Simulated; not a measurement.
**NiO2: the effect of functional**

The system is NiO2.

```
Ni O
1.0
     2.81732    0.00000    0.00000
    -1.40866    2.43987    0.00000
     0.00000    0.00000    4.64886
Ni O
1 2
Direct
  0.00000 0.00000 0.50000
  0.33333 0.66667 0.29396
  0.66667 0.33333 0.70604
```

The cell comes from a database or a generator and needn't be the stable form of this composition.

The cell isn't the ideal one: volume scaled by 1.02.

Alike in all runs:

| Property | Result |
| --- | --- |
| Program | unnamed code |
| Task | single point |
| Potentials or basis | all-electron LAPW, scalar-relativistic |
| Basis error allowed | 0.002 eV/atom |
| k mesh | 11 × 11 × 6 |
| Occupations | fermi-dirac, width 0.05 eV |
| Spin | collinear spin, ferromagnetic start |
| Starting moments | [1.0, 0.0, 0.0] μB |

| functional | cutoff | gap on the mesh (eV) | pressure (GPa) | largest force (eV/Å) |
| --- | --- | --- | --- | --- |
| LDA | 433 eV (chosen from the basis error) | 0.81 | -14.3 | 1.10 |
| PBEsol | 434 eV (chosen from the basis error) | ? | ? | ? |
| r2SCAN | 434 eV (chosen from the basis error) | 1.36 | -8.8 | 0.67 |

Task: What does the run with functional PBEsol give?

Result: gap on the mesh 0.88 eV; pressure -8.1 GPa; largest force 0.72 eV/Å.

Caveats: an odd mesh through Γ misses points on the zone boundary, where band edges often lie; the starting moments weren't kept; forces of over 1 eV/Å show positions far from the minimum, so gaps and moduli don't describe the material at rest (some runs).

Wall times with 3 atoms in the input: LDA single point, 29 s; PBEsol single point, 32 s; r2SCAN single point, 48 s. They ran on 4 threads of Intel Xeon at 2.7 GHz. Launch command: `dft run input.yaml --threads 4 --pin off --max-ram 12288MiB --backend cpu --events-out ev --progress --plain --runs-dir out`. The times give a sense of scale, and aren't a controlled comparison. The hosts were shared, and the program was a development build.
